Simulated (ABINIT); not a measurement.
# ZrO2 in ABINIT: the effect of target pressure

The system is ZrO2.

```xyz
3
Lattice="0.0000 2.5451 2.5451 2.5451 0.0000 2.5451 2.5451 2.5451 0.0000" Properties=species:S:1:pos:R:3 pbc="T T T"
Zr    0.0000    0.0000    0.0000
O     3.8176    3.8176    3.8176
O     1.2725    1.2725    1.2725
```

Measurements of this composition are mostly on another form, of space group No. 14.

Alike in all runs:

```yaml
Program: ABINIT 10.8.3 (patched build)
Task: relaxation of cell and atoms
Functional: PBE
Potentials_or_basis: JTH PAW PBE v2.0
Cutoff: 626 eV
k_mesh: 9 × 9 × 9
Occupations: fermi-dirac, width 0.05 eV
Spin: no spin polarisation
```

Each run relaxes the cell or the atoms first.

```tsv
target pressure	relaxed volume (Å³/atom)	gap on the mesh (eV)
0 GPa	11.15	3.36
5 GPa	10.92	3.42
10 GPa	10.72	3.47
20 GPa	10.36	3.57
30 GPa	?	?
```

Question: What does the run with target pressure 30 GPa give?

Answer: Relaxed volume 10.06 Å³/atom; gap on the mesh 3.65 eV.

Worked out: In Murnaghan's law V^(-B') rises as a straight line in P. The other rows fit best with B' = 4.2, V0 = 11.15 Å³/atom and B0 = 233 GPa, which gives 10.06 Å³/atom at 30 GPa, against the run's 10.06. A straight line through the other rows of the gap on the mesh, of slope 0.0104 eV per GPa, extrapolates to 3.68 eV, against the run's 3.65.

Caveats: an odd mesh through Γ misses points on the zone boundary, where band edges often lie.

Cost: 5 timed runs behind this (PBE cell relaxation; inputs of 3 atoms) took 62 to 87 s of wall time each (median 67 s), on one thread of Arm Neoverse V2. Launch command: `abinit run.abi > log 2>&1`. The hosts were shared with other jobs.
